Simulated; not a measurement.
Crystal: MnAu.

```
Au Mn
1.0
     3.20776    0.00000    0.00000
     0.00000    3.20776    0.00000
     0.00000    0.00000    3.20776
Au Mn
1 1
Cartesian
  0.0000 0.0000 0.0000
  1.6039 1.6039 1.6039
```

The cell comes from a database or a generator and needn't be the stable form of this composition.

Base run:

| Quantity | Value |
| --- | --- |
| Program | unnamed code |
| Functional | PBE |
| Potentials or basis | all-electron LAPW, scalar-relativistic |
| Cutoff | 252 eV (chosen from the basis error) |
| Basis error allowed | 0.001 eV/atom |
| k mesh | 8 × 8 × 8 |
| Occupations | gaussian, width 0.02 eV |
| Spin | collinear spin, ferromagnetic start |
| Starting moments | [0.0, 4.0] μB |

Its results: band gap on the k mesh none (metal or under the smearing width); pressure 0.6 GPa; net moment 4.05 μB per cell; site moments Au +0.05; Mn +3.95 μB.

Task: The run is repeated on the same cell with these changes: functional from PBE to RPBE; occupations from gaussian, width 0.02 eV to gaussian, width 0.05 eV. What comes out?

Result: Band gap on the k mesh none (metal or under the smearing width); pressure 4.9 GPa; net moment 4.10 μB per cell; site moments Au +0.06; Mn +4.00 μB.

Wall time of the runs with 2 atoms in the input: RPBE single point, 24 s; PBE single point, 25 s. They ran on 2 threads of Intel Xeon at 2.7 GHz. The times give a sense of scale, and aren't a controlled comparison. The hosts were shared, so the times are rough. The program was a development build.
